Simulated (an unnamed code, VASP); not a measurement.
One calculation of MgF2, two programs

```xyz
3
Lattice="3.2449 0.0000 0.0000 0.0000 1.4154 3.4956 0.0000 -1.4154 3.4956" Properties=species:S:1:pos:R:3 pbc="T T T"
Mg    1.6224    0.0000    6.9012
F     1.6224    0.0000    4.8947
F     0.0000    0.0000    3.0605
```

The cell comes from a database or a generator and needn't be the stable form of this composition.

Alike in both runs: task single point; functional HSE(alpha, omega); k mesh 4 × 5 × 5; occupations fermi-dirac, width 0.05 eV; no spin polarisation.

|  | VASP | unnamed code |
| --- | --- | --- |
| version | VASP 6.6.1 | unnamed code |
| potentials or method | VASP PAW PBE potentials, release 64 (Mg, F) | unnamed-code PAW |
| plane-wave cutoff (eV) | 520 | 420 |
| valence electrons in the cell | 16 | 24 |

The unnamed code gave:

| Quantity | Value |
| --- | --- |
| gap on the k mesh at the Fermi level (eV) | 7.40 |
| least direct gap on the mesh (eV) | 7.88 |
| pressure (GPa) | -3.6 |
| largest component of the traceless stress (GPa) | 0.38 |
| rms of the force components (eV/Å) | 0.021 |

Q: Estimate VASP's values.

A: gap on the k mesh at the Fermi level (eV): 7.33; least direct gap on the mesh (eV): 7.81; pressure (GPa): -4.1; largest component of the traceless stress (GPa): 0.35; rms of the force components (eV/Å): 0.021.

Atom by atom the forces differ by 0.004 eV/Å (rms over components). The functional is the same, so the differences come from potentials, cutoffs and numerics. The two sets of potentials don't hold the same shells in valence.

Caveats: the k mesh is coarse (spacing up to 0.48 Å⁻¹), so the values aren't converged, least of all with exact exchange; the PAW data sets were made with another functional, which shifts forces and pressure a little (VASP); an odd mesh through Γ misses points on the zone boundary, where band edges often lie (VASP); odd divisions of the mesh miss points on the zone boundary, where band edges often lie, so the gap on the mesh can be too wide (unnamed code); the pressure holds a Pulay correction of +0.3 GPa for the finite cutoff (unnamed code); the PAW data sets come from PBE, with cores solved anew for the run's functional, which leaves a small shift of forces and pressure (unnamed code); the thresholds are loose for stress (unnamed code).

Cost of the runs:

|  | VASP | unnamed code |
| --- | --- | --- |
| wall time | not given | 26 s |
| run on | 1 core | 2 threads |
| processor | Intel Xeon Platinum 8488C (Sapphire Rapids) | AMD EPYC 7R13 (Zen 3) |
| GPUs | none | 1 NVIDIA H100 GPU |
| launch command | `mpirun -np 1 vasp_std > vasp.out` | not recorded |

Each run was timed once on a host shared with other jobs, which can slow it. A run may also have computed things that aren't shown. The unnamed code was a development build.
